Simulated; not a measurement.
The cell is COD entry 1539387, as deposited and not checked against the literature; nothing was relaxed.

A run of the program printed the following.

```
Sc: projections on atomic orbitals take those of the free atom 1s2 2s2 2p6 3s2 3p6 3d1 4s2, of charge +0.00 (hamiltonian.pseudopotentials.projection_atoms)
In: projections on atomic orbitals take those of the free atom 1s2 2s2 2p6 3s2 3p6 3d10 4s2 4p6 4d10 5s2 5p1, of charge +0.00 (hamiltonian.pseudopotentials.projection_atoms)
LAPW: plane waves up to 7.120 Å⁻¹, error target 1.0e-3 eV per atom; small_component_spin mean_spin; Sc in spheres of 1.577 Å, 11 of its electrons in bands, Dirac shells []; In in spheres of 1.577 Å, 21 of its electrons in bands, Dirac shells []
Engine: dft
Pseudopotentials: kind: all_electron
Pseudopotential: Sc, LAPW, valence charge 11, Koelling and Harmon's equation, gaussian nucleus
Pseudopotential: In, LAPW, valence charge 21, Koelling and Harmon's equation, gaussian nucleus
Functional definition: PBE
  parameter kappa = 0.804
  parameter beta = 0.06672455060314922
  exchange = pbe_x(kappa = kappa, mu = beta*pi^2/3)
  correlation = pbe_c(beta = beta)
Crystal: 4 atoms, lattice volume = 88.717 Å³
Basis set: ecut = 193.1566680932619 eV, 515 PW (Γ), exchange–correlation at level 2
Bands: 45, of which v1, the nominal top of the filled ones, is band 37 counted from 1 (36 counted from 0)
Symmetry: 48 space group operations
Space group: Pm-3m (ITA 221), of the structure as read, at distance tolerance 4.5e-5 Å
k-points: 35 of 512
Non-local potential: Sc, projectors of the file, none
Non-local potential: In, projectors of the file, none
Initial density: superposition of atomic densities (chi_scale 0.1, normalization cell, long waves kept (reshape's long-wave potential 0.00 eV rms))
Initial wavefunctions: plane waves of lowest kinetic energy (no species holds an atomic orbital)
Functional: x = pbe(κ = 0.804, μ = 0.2195149727645171), c = pbe(β = 0.06672455060314922)
iter 1 solved again at ethr=5.68e-4 eV; its pass at ethr=1.00e-1 eV (dr2=4.20e-1 eV) is discarded
SCF iter   1: F=—  HF=-500934.992094 eV  |F-HF|=—  |Δ(HF+E_count)|=         —  Δρ=1.31e-2  dr2=4.20e-1  ethr=5.68e-4  ⟨swp⟩=2.4  Hψ=10153  notcnv=0
preconditioner: auto → Kerker (q_TF=auto, 2.647 Å⁻¹)  [metal: Δε(μ)=0.017 eV  Ē_g=13.469 eV  σ=0.030 eV  W_gap=0.13  n_scr=26 (ndim 8)  ℏωp=25.5 eV  f_vac=0.000  D(μ)=2.34/eV (n_scr^D=18)]
SCF iter   2: F=—  HF=-500934.729198 eV  |F-HF|=—  |Δ(HF+E_count)|=   2.63e-1  Δρ=7.56e-3  dr2=7.51e-2  ethr=5.68e-4  ⟨swp⟩=2.5  Hψ=4896  notcnv=0
preconditioner: auto → Resta (q_TF=auto, 2.647 Å⁻¹)  ε∞=4.2  [insulator: Δε(μ)=0.102 eV  Ē_g=14.249 eV  σ=0.030 eV  W_gap=0.59  n_scr=26 (ndim 8)  ℏωp=25.5 eV  f_vac=0.000  D(μ)=1.17/eV (n_scr^D=6)  ε∞_Penn≈4.2]
SCF iter   3: F=—  HF=-500934.681052 eV  |F-HF|=—  |Δ(HF+E_count)|=   4.81e-2  Δρ=4.98e-3  dr2=5.98e-2  ethr=1.01e-4  ⟨swp⟩=2.1  Hψ=4858  notcnv=0  defer=1
SCF iter   4: F=—  HF=-500934.671205 eV  |F-HF|=—  |Δ(HF+E_count)|=         —  Δρ=2.92e-3  dr2=1.16e-2  ethr=8.09e-5  ⟨swp⟩=2.0  Hψ=4858  notcnv=0
the basis was enlarged: its passes take 125.1 KiB over the memory plan, 1 of 1 planned eigensolver slots
SCF iter   5: F=—  HF=-500934.665241 eV  |F-HF|=—  |Δ(HF+E_count)|=   5.96e-3  Δρ=1.36e-3  dr2=2.66e-3  ethr=1.57e-5  ⟨swp⟩=2.0  Hψ=4598  notcnv=0
iter 6 solved again at ethr=1.60e-7 eV; its pass at ethr=3.59e-6 eV (dr2=1.19e-4 eV) is discarded
SCF iter   6: F=—  HF=-500934.664802 eV  |F-HF|=—  |Δ(HF+E_count)|=   4.39e-4  Δρ=2.88e-4  dr2=1.18e-4  ethr=1.60e-7  ⟨swp⟩=2.0  Hψ=7797  notcnv=0
SCF iter   7: F=—  HF=-500934.664813 eV  |F-HF|=—  |Δ(HF+E_count)|=   1.02e-5  Δρ=4.67e-5  dr2=2.59e-6  ethr=1.60e-7  ⟨swp⟩=2.0  Hψ=4588  notcnv=0
SCF iter   8: F=—  HF=-500934.664813 eV  |F-HF|=—  |Δ(HF+E_count)|=   2.22e-7  Δρ=7.03e-6  dr2=1.14e-7  ethr=3.50e-9  ⟨swp⟩=2.8  Hψ=4638  notcnv=0
SCF iter   9: F=-500934.664813 eV  HF=-500934.664813 eV  |F-HF|=4.00e-8  |Δ(HF+E_count)|=   1.75e-9  Δρ=2.83e-6  dr2=2.47e-8  ethr=1.54e-10  ⟨swp⟩=2.0  Hψ=4589  notcnv=0
SCF 1 converged in 9 iterations: F = -500934.664813 eV  dr2 = 2.47e-8
NSCF: frozen V_eff on 57 k-points
SCF converged after 9 iterations
Free energy (F): -500934.664813 eV
Harris-Foulkes:  -500934.664813 eV  (|F-HF|=4.00e-8)
Internal energy: -500934.660615 eV  (E = F + TS)
E sigma→0 (E₀):  -500934.662714 eV
Entropy (-TS):   -0.004198 eV (-1.050 meV/atom)
Fermi energy:    15.355745 eV
--- Per-component energies (eV) ---
  E_band       = -1648.928248
  E_kinetic    = 524943.311778
  E_xc         = -14126.310382
  E_electrostatic = -1011751.662011  (all electrons and nuclei)
  E_smearing   = -0.004198  (= −TS)
  E_closure    = 0.000000  (closes the sum)
  E_atoms      = -500921.272279  (free atoms, spherical and without spin; not in F)
  Σ components = -500934.664813   (vs F -500934.664813, Δ=0.00e0)
  Basis errors (estimates in eV, not in F): energy 1.9e-4 per atom: plane waves 1.6e-4 (8.0e-5 summed), levels above the bands 1.2e-67, relativity 3.3e-8, radial functions 3.1e-5, core shells 1.1e-8; eigenvalues (radial functions only) 1.2e-6; not estimated: angular momenta, meshes, grids; target (lapw.basis_error) 1.0e-3; muffin-tin radii Sc 1.577 Å, In 1.577 Å
--- Forces (eV/Å), atoms counted from 1 ---
  atom   1  Sc    -0.00000000     0.00000000    -0.00000000
  atom   2  In     0.00000000     0.00000000     0.00000000
  atom   3  In     0.00000000    -0.00000000     0.00000000
  atom   4  In    -0.00000000    -0.00000000     0.00000000
  max |Σ_I F_I| component: 2.10e-30 eV/Å
--- Stress (GPa, compression-positive) ---
        3.357847      -0.000000      -0.000000
       -0.000000       3.357847       0.000000
       -0.000000       0.000000       3.357847
  P = ⅓ Tr σ = 3.3578 GPa (33.578 kbar)
--- Band table (eV; the first three rows and the last of 35) ---
  k-point 0: bands = ["-100.2523", "-100.2511", "-100.2511", "-58.7602", "-58.7602", "-58.7602", "-58.7164", "-58.7164", "-58.7164", "-58.7160", "-58.7160", "-58.7160", "-34.5502", "-13.2016", "-13.2016", "-13.2016", "0.2343", "0.2579", "0.2579", "0.2579", "0.4962", "0.4962", "0.7115", "0.7115", "0.7115", "0.8165", "0.8165", "1.0044", "1.0366", "1.0366", "1.0366", "5.3690", "12.7561", "12.7561", "13.3470", "13.3470", "13.3470", "16.6758", "16.6758", "16.6758", "17.7874", "18.1871", "18.1871", "19.8168", "19.8168"]
  k-point 1: bands = ["-100.2522", "-100.2511", "-100.2511", "-58.7602", "-58.7602", "-58.7601", "-58.7165", "-58.7164", "-58.7164", "-58.7160", "-58.7160", "-58.7160", "-34.5501", "-13.2032", "-13.2016", "-13.2016", "0.2552", "0.2635", "0.2827", "0.2827", "0.5018", "0.5149", "0.7059", "0.7121", "0.7121", "0.8007", "0.8170", "0.9900", "1.0041", "1.0041", "1.0366", "5.4961", "11.5176", "12.8541", "13.4235", "13.4235", "14.3472", "16.5957", "16.5957", "16.6771", "17.5222", "18.0174", "18.5482", "19.8820", "19.8820"]
  k-point 2: bands = ["-100.2521", "-100.2512", "-100.2511", "-58.7600", "-58.7600", "-58.7598", "-58.7168", "-58.7165", "-58.7165", "-58.7161", "-58.7161", "-58.7160", "-34.5500", "-13.2072", "-13.2018", "-13.2018", "0.2777", "0.3118", "0.3543", "0.3543", "0.5162", "0.5661", "0.6916", "0.7119", "0.7119", "0.7550", "0.8177", "0.9155", "0.9155", "0.9496", "1.0367", "5.8748", "10.0423", "13.1514", "13.6122", "13.6122", "15.2669", "16.3871", "16.4791", "16.4791", "16.6802", "18.0720", "19.5177", "19.5177", "19.8275"]
  k-point 34: bands = ["-100.2515", "-100.2515", "-100.2515", "-58.7690", "-58.7547", "-58.7547", "-58.7214", "-58.7214", "-58.7214", "-58.7118", "-58.7118", "-58.7118", "-34.5494", "-13.2088", "-13.2088", "-13.2088", "0.3966", "0.3966", "0.3966", "0.4131", "0.5110", "0.5110", "0.5110", "0.7316", "0.7316", "0.7316", "0.7825", "0.7825", "0.9963", "0.9963", "0.9963", "10.4410", "10.4410", "10.4410", "11.1508", "12.3108", "12.3108", "12.3108", "16.6788", "17.1830", "17.1830", "18.1034", "18.1034", "18.1034", "24.9761"]
--- Löwdin populations: 4 sites ---
  site symbol       q [e]
     0     Sc     20.3055
     1     In     49.2140
     2     In     49.2140
     3     In     49.2140
  spilling = 0.000312 (of n_electrons = 168.000000)
```

The cell and starting positions:

```
CELL_PARAMETERS angstrom
4.46000 0.00000 0.00000
0.00000 4.46000 0.00000
0.00000 0.00000 4.46000
ATOMIC_POSITIONS crystal
Sc 0.00000 0.00000 0.00000
In 0.00000 0.50000 0.50000
In 0.50000 0.00000 0.50000
In 0.50000 0.50000 0.00000
```

Parts of the input that the log doesn't repeat:

```yaml
  band_path:
    path:
      - [0.0, 0.0, 0.0]
      - [0.0, 0.5, 0.0]
      - [0.5, 0.5, 0.0]
      - [0.0, 0.0, 0.0]
      - [0.5, 0.5, 0.5]
      - [0.0, 0.5, 0.0]
      - [0.5, 0.5, 0.5]
      - [0.5, 0.5, 0.0]
    npoints: 8
output:
  forces: true
  stress: true
  eigenvalues: true
  fatbands: true
  populations: true
  dos: { projected: true, de: 0.2, e_range: [-14, 8] }
```

(1) Write the input that produced this log.

Results:

(1) 
```yaml
crystal:
  lattice:
    - [4.46, 0.0, 0.0]
    - [0.0, 4.46, 0.0]
    - [0.0, 0.0, 4.46]
  atoms:
    - { symbol: Sc, position: [0.0, 0.0, 0.0] }
    - { symbol: In, position: [0.0, 0.5, 0.5] }
    - { symbol: In, position: [0.5, 0.0, 0.5] }
    - { symbol: In, position: [0.5, 0.5, 0.0] }
kpoints:
  mp_grid: { grid: [8, 8, 8] }
  band_path:
    path:
      - [0.0, 0.0, 0.0]
      - [0.0, 0.5, 0.0]
      - [0.5, 0.5, 0.0]
      - [0.0, 0.0, 0.0]
      - [0.5, 0.5, 0.5]
      - [0.0, 0.5, 0.0]
      - [0.5, 0.5, 0.5]
      - [0.5, 0.5, 0.0]
    npoints: 8
scf:
  occupations: { method: fermi_dirac, width: 0.03 }
hamiltonian:
  xc: pbe
  pseudopotentials: { kind: all_electron, lapw: { basis_error: 0.001 } }
output:
  forces: true
  stress: true
  eigenvalues: true
  fatbands: true
  populations: true
  dos: { projected: true, de: 0.2, e_range: [-14, 8] }
```
This is the input that was run; digits and keys that the log doesn't show could differ in an equivalent one.

The run behind this (4 atoms in its input) took 50 s of wall time on one thread (processor not recorded). The program was a development build.
